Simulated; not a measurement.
Write the native input for the program that does the following.

```
Task                : relaxation of cell and atoms
Functional          : PBEsol
Dispersion          : D4
Potentials or basis : built-in PAW
Cutoff              : 420 eV (not typed: the program's choice for these potentials)
k mesh              : 7 × 7 × 7
Occupations         : fermi-dirac, width 0.05 eV
Spin                : collinear spin, ferromagnetic start
Starting moments    : [0.0, 3.0, 0.0, 0.0, 0.0] μB
```

BaFeO3:

```
Ba Fe O
1.0
     4.02000    0.00000    0.00000
     0.00000    4.02000    0.00000
     0.00000    0.00000    4.02000
Ba Fe O
1 1 3
Cartesian
  0.0000 0.0000 0.0000
  2.0100 2.0100 2.0100
  2.0100 0.0000 2.0100
  0.0000 2.0100 2.0100
  2.0100 2.0100 0.0000
```

The input as run:

input.yaml

```yaml
crystal:
  lattice:
    - [4.02, 0.0, 0.0]
    - [0.0, 4.02, 0.0]
    - [0.0, 0.0, 4.02]
  atoms:
    - { symbol: Ba, position: [0.0, 0.0, 0.0] }
    - { symbol: Fe, position: [0.5, 0.5, 0.5], spin: 3.0 }
    - { symbol: O, position: [0.5, 0.0, 0.5] }
    - { symbol: O, position: [0.0, 0.5, 0.5] }
    - { symbol: O, position: [0.5, 0.5, 0.0] }
hamiltonian:
  xc: pbesol
  pseudopotentials: { kind: paw }
  dispersion: d4
magnetization:
  spin_polarized: true
kpoints:
  mp_grid: { grid: [7, 7, 7] }
scf:
  occupations: { method: fermi_dirac, width: 0.05 }
output:
  forces: true
  stress: true
relax:
  f_tol: 0.01
  max_steps: 40
  cell: { stress_tol: 0.05 }
```

Potentials or basis: built-in PAW.

Command:

```console
$ dft run input.yaml --threads 2 --pin off --max-ram 5632MiB --backend cpu --events-out ev --progress --plain --runs-dir out
```

Results of the run:

The relaxed volume is 11.67 Å³/atom. The relaxed cell is a = 3.879 Å, b = 3.879 Å, c = 3.879 Å, α = 90.00°, β = 90.00°, γ = 90.00°. The space group after relaxing (to 0.05 Å) is Pm-3m (No. 221). The energy gained by relaxing is 61.6 meV/atom. The ionic steps are 7 and the pressure after relaxing is 0.0 GPa. The net moment is 3.69 μB per cell and the absolute moment is 3.73 μB per cell. The site moments are Ba +0.02; Fe +2.78; O +0.19 μB.

Caveat: the plane-wave basis is chosen anew once the cell has moved, so the energies of steps on either side of that aren't comparable; the pressure holds a Pulay correction of +0.7 GPa for the finite cutoff; the volume moved by -10 % from the deposited cell, more than functionals usually miss; a cell with one magnetic atom can't hold antiferromagnetic order, which such compounds often take; the PAW data sets come from PBE, with cores solved anew for the run's functional, which leaves a small shift of forces and pressure.

Wall time 8.8 s on 2 threads of AMD EPYC 9R45 96-Core Processor (Zen 5) (shared host), peak memory 0.47 GiB.
